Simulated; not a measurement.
# GdGa₂, relaxation

The input file (plane waves):

```yaml
crystal:
  lattice:
    - [4.265686, 0.0, 0.0]
    - [-4.265686, 7.38839441, 0.0]
    - [0.0, 0.0, 4.17881671]
  atoms:
    - { symbol: Gd, position: [0.0, 0.0, 0.0], spin: 7.0 }
    - { symbol: Gd, position: [0.0, 0.5, 0.0], spin: -7.0 }
    - { symbol: Ga, position: [0.3333, 0.33335, 0.5] }
    - { symbol: Ga, position: [0.3333, 0.83335, 0.5] }
    - { symbol: Ga, position: [0.6666, 0.16665, 0.5] }
    - { symbol: Ga, position: [0.6666, 0.66665, 0.5] }
  symmetry: { detect: false, time_reversal: true }
kpoints:
  mp_grid: { grid: [6, 3, 6], shift: [0, 0, 0] }
magnetization:
  spin_polarized: true
scf:
  occupations: { method: gaussian, width: 0.1663 }
  lower_state_search: "off"
hamiltonian:
  pseudopotentials: { kind: paw }
  xc: pbe
  hubbard:
    projectors: all-electron-ortho-atomic
    sites: [{ species: Gd, l: f, u_eff: 4.89 }]
basis:
  ecutwfc: 420
  fft_grid_basis: typed
relax:
  max_steps: 60
output:
  forces: true
  stress: true
  eigenvalues: true
  bader: true
  populations: true
  elf: true
  write_potential: true
  volumetric_format: npy
  dos:
    e_range: [-12, 8]
    de: 0.05
    projected: { site_lists: { Ga: [Ga], Gd: [Gd] } }
  write_density: true
checkpoint:
  read: saved_state
```

Run with:

```bash
dft run input.yaml --threads 2 --pin off --max-ram 4096MiB --backend cpu --events-out ev --progress --plain --runs-dir out
```

Origin of the cell: a database entry, scaled a little.

The saved state is a converged single point of the same cell, with its larger moments on Gd1 up, Gd2 down.

The program first moved the atoms by about 0.01 Å at random, to leave a saddle point that the symmetry would hold.

Output (shortened):

```
Warning: output.stress: scf.convergence.dr2_threshold = 1e-7 eV (the SCF's general default) is looser than the 6e-10 eV advised for a printed stress (1e-10 eV for each atom of the cell: 6). W […]
Gd: projections on atomic orbitals take those of the free atom [Kr 4d10] 4f7 5s2 5p6 5d1 6s2, of charge +0.00 (hamiltonian.pseudopotentials.projection_atoms); the dataset's partial waves leav […]
Ga: projections on atomic orbitals take those of the free atom [Ar] 3d10 4s2 4p1, of charge +0.00 (hamiltonian.pseudopotentials.projection_atoms); the dataset's partial waves leave at most 1. […]
the start keeps a symmetry that the run doesn't impose, so 6 atoms are moved at random by 1.00e-2 Å, to let the relaxation leave a saddle point. relax.escape_saddle: false keeps them in place
Pseudopotentials: kind: paw
Pseudopotential: Gd, paw, valence charge 18, recommended cutoff 420 eV (normal), Gd.paw
Pseudopotential: Ga, paw, valence charge 13, recommended cutoff 420 eV (normal), Ga.paw
Functional definition: PBE
  exchange = pbe_x(kappa = kappa, mu = beta*pi^2/3)
  correlation = pbe_c(beta = beta)
Crystal: 6 atoms, lattice volume = 131.702 Å³
[… 10 lines left out …]
Starting moments: Σ|m| = 14 μB on 2 of 6 sites; this step starts from the density that it was given
Functional: x = pbe(κ = 0.804, μ = 0.219515), c = pbe(β = 0.066725)
SCF iter   1: F=—  HF=-33800.227579 eV  Δρ=8.75e-4  dr2=2.97e-3  dr2_m=2.33e-4  M=-0.000 μB ∫|m|=14.752 μB
SCF iter   2: F=—  HF=-33800.229543 eV  Δρ=5.95e-4  dr2=1.83e-3  dr2_m=3.88e-5  M=0.000 μB ∫|m|=14.748 μB
SCF iter   3: F=—  HF=-33800.230000 eV  Δρ=1.94e-4  dr2=3.06e-4  dr2_m=2.36e-6  M=0.000 μB ∫|m|=14.745 μB
SCF iter   4: F=—  HF=-33800.229798 eV  Δρ=1.48e-4  dr2=4.39e-5  dr2_m=3.21e-6  M=0.000 μB ∫|m|=14.745 μB
SCF iter   5: F=—  HF=-33800.229835 eV  Δρ=1.02e-4  dr2=2.65e-5  dr2_m=1.18e-6  M=0.000 μB ∫|m|=14.745 μB
SCF iter   6: F=—  HF=-33800.229862 eV  Δρ=3.69e-5  dr2=2.20e-6  dr2_m=1.16e-7  M=-0.000 μB ∫|m|=14.746 μB
SCF iter   7: F=—  HF=-33800.229865 eV  Δρ=1.98e-5  dr2=6.41e-7  dr2_m=2.61e-8  M=0.000 μB ∫|m|=14.746 μB
SCF iter   8: F=—  HF=-33800.229867 eV  Δρ=5.71e-6  dr2=8.09e-8  dr2_m=1.36e-9  M=-0.000 μB ∫|m|=14.746 μB
SCF iter   9: F=—  HF=-33800.229867 eV  Δρ=4.05e-6  dr2=4.85e-8  dr2_m=8.43e-10  M=-0.000 μB ∫|m|=14.746 μB
SCF iter  10: F=-33800.229867 eV  HF=-33800.229867 eV  Δρ=1.83e-6  dr2=9.54e-9  dr2_m=2.86e-10  M=0.000 μB ∫|m|=14.746 μB
relax step   1: F+E_penalty+E_count = -33800.228522 eV  Δ(F+E_penalty+E_count) = +0.000e0 eV  max|allowed force component| = 8.555e-2 eV/Å  Δτ_max = 0.0000 Å  (7 SCF iters, accepted)
relax step   2: F+E_penalty+E_count = -33800.229661 eV  Δ(F+E_penalty+E_count) = -1.139e-3 eV  max|allowed force component| = 3.342e-2 eV/Å  Δτ_max = 0.0227 Å  (8 SCF iters, dr2 threshold 4.57e-7 eV, accepted)
relax step   3: F+E_penalty+E_count = -33800.229895 eV  Δ(F+E_penalty+E_count) = -2.346e-4 eV  max|allowed force component| = 5.304e-3 eV/Å  Δτ_max = 0.0077 Å  (7 SCF iters, accepted)
WARN: the relaxation ended near the 4 symmetry operations of its rattled start. A stable structure does so, and so can a saddle point along a move or strain that wasn't checked. `relax.random […]
SCF 4 converged in 7 iterations: F = -33800.229895 eV  dr2 = 2.06e-8
SCF converged after 7 iterations
Magnetization: 0.0000 μB (44.0000 up, 44.0000 down)
Absolute magnetization: 14.7496 μB (∫|ρ↑−ρ↓|, with the PAW one-centre terms)
Spin contamination: 7.1096 ħ² per cell (⟨S²⟩ above its minimum at these occupations)
Per-site moments (μB) at R_I (Å): [(7.157408, 1.331828), (-7.157293, 1.331533), (0.001833, 1.015133), (-0.001827, 1.015392), (-0.001833, 1.015133), (0.001826, 1.015392)]
Free energy (F): -33800.229895 eV
Harris-Foulkes:  -33800.229895 eV  (|F-HF|=1.80e-8)
Internal energy: -33800.198369 eV  (E = F + TS)
E sigma→0 (E₀):  -33800.214132 eV
Entropy (-TS):   -0.031526 eV (-5.254 meV/atom)
Fermi energy:    11.556693 eV
--- Per-component energies (eV) ---
  E_band       = -167.628596
  E_kinetic    = 1272.078188
  E_local      = -11323.499079  (includes V_loc(G=0)·N_el)
  E_nonlocal   = 2259.352692
  E_hartree    = 5116.755874
  E_xc         = -747.463045
  E_vxc        = -743.733420  (∫ρ·V_xc dr)
  E_hubbard    = 0.103151  (on-site DFT+U / exact-exchange correction)
  E_vhub       = -34.089847  (the Hubbard potential's part of the band-sum identity)
  E_paw        = -20840.781081  (= ΣΔE_a)
  E_vpaw       = -1831.245601  (= ΣTr[D̂ρ^β])
  E_aug_tail   = -0.000424  (compensation charges beyond the density's cutoff)
  E_ewald      = -9536.744645
  E_smearing   = -0.031526  (= −TS)
  Σ components = -33800.229895   (vs F -33800.229895, Δ=0.00e0)
--- Forces (eV/Å), atoms counted from 1 ---
  atom   1  Gd     0.001081    -0.000517     0.000082
  atom   2  Gd    -0.001074    -0.000015     0.000170
  atom   3  Ga    -0.004961     0.004254     0.000900
  atom   4  Ga    -0.004257     0.001259    -0.001619
  atom   5  Ga     0.005304    -0.004210     0.001007
  atom   6  Ga     0.003908    -0.000781    -0.000540
  max |Σ_I F_I| component: 1.02e-5 eV/Å
--- Stress (GPa, compression-positive) ---
       -1.306438      -0.007858      -0.000002
       -0.007858      -1.314533       0.000033
       -0.000002       0.000033      -0.747169
  P = ⅓ Tr σ = -1.1227 GPa (-11.227 kbar)
Occupation matrices written to <dir>
--- Relaxed structure (3 steps of the walk, 3 accepted, 0 SCFs on fresh bases) ---
  F+E_penalty+E_count = -33800.229895 eV   max|allowed force component| = 5.304e-3 eV/Å
  atoms:
    - { symbol: Gd, position: [0.000717, 0.000619, 0.000756] }
    - { symbol: Gd, position: [0.000856, 0.500639, 0.000729] }
    - { symbol: Ga, position: [0.333998, 0.333782, 0.500730] }
    - { symbol: Ga, position: [0.334068, 0.833837, 0.501093] }
    - { symbol: Ga, position: [0.667518, 0.167461, 0.500525] }
    - { symbol: Ga, position: [0.667527, 0.667401, 0.500658] }
--- Löwdin populations: 6 sites ---
  site symbol       q [e]    m [muB]
     0     Gd     17.3364     7.3230
     1     Gd     17.3364    -7.3230
     2     Ga     13.3138     0.0050
     3     Ga     13.3138    -0.0050
     4     Ga     13.3138    -0.0050
     5     Ga     13.3138     0.0050
  spilling = 0.000817 (of n_electrons = 88.000000)
--- Bader charges: 6 sites ---
  site symbol  charge [e]  shift [e]    m [muB]
     0     Gd      1.3976     0.0000     7.2268
     1     Gd      1.3976     0.0000    -7.2268
     2     Ga     -0.6987     0.0000    -0.0124
     3     Ga     -0.6989     0.0000     0.0125
     4     Ga     -0.6987     0.0000     0.0125
     5     Ga     -0.6989     0.0000    -0.0125
  estimated error of the sums over rays = 4.0e-4 e
```

The starting structure.

Space group P6/mmm (No. 191); the run's cell has a = 4.266 Å, b = 8.531 Å, c = 4.179 Å, α = 90.00°, β = 90.00°, γ = 120.00°. Shortest distances: Ga–Ga 2.46 Å, Ga–Gd 3.23 Å.

The relaxed structure.

Space group P6/mmm (No. 191); the run's cell has a = 4.266 Å, b = 8.531 Å, c = 4.179 Å, α = 90.00°, β = 90.00°, γ = 120.00°. Shortest distances: Ga–Ga 2.46 Å, Ga–Gd 3.23 Å.

| Quantity | Value |
| --- | --- |
| Free energy lowered by | 0.2 meV/atom |
| Final pressure | -1.12 GPa |
| Relaxation steps listed | 3 |
| Site moments at the end (small spheres, which read low) | Gd1 +7.2, Gd2 -7.2 μB |
| Total moment | 0.00 μB |

Caveats: no spin-orbit coupling, though heavy elements are present; the SCF threshold is looser than advised for a stress; the displaced walk ended near the symmetry of the start; the magnetic state was chosen at the start cell and may not be the lowest after relaxing; the program displaced the start to leave a saddle point; wide smearing.

Time: 6.1 min on 2 threads of Arm Neoverse V1 (shared host), peak memory 1.1 GiB, from a saved density.
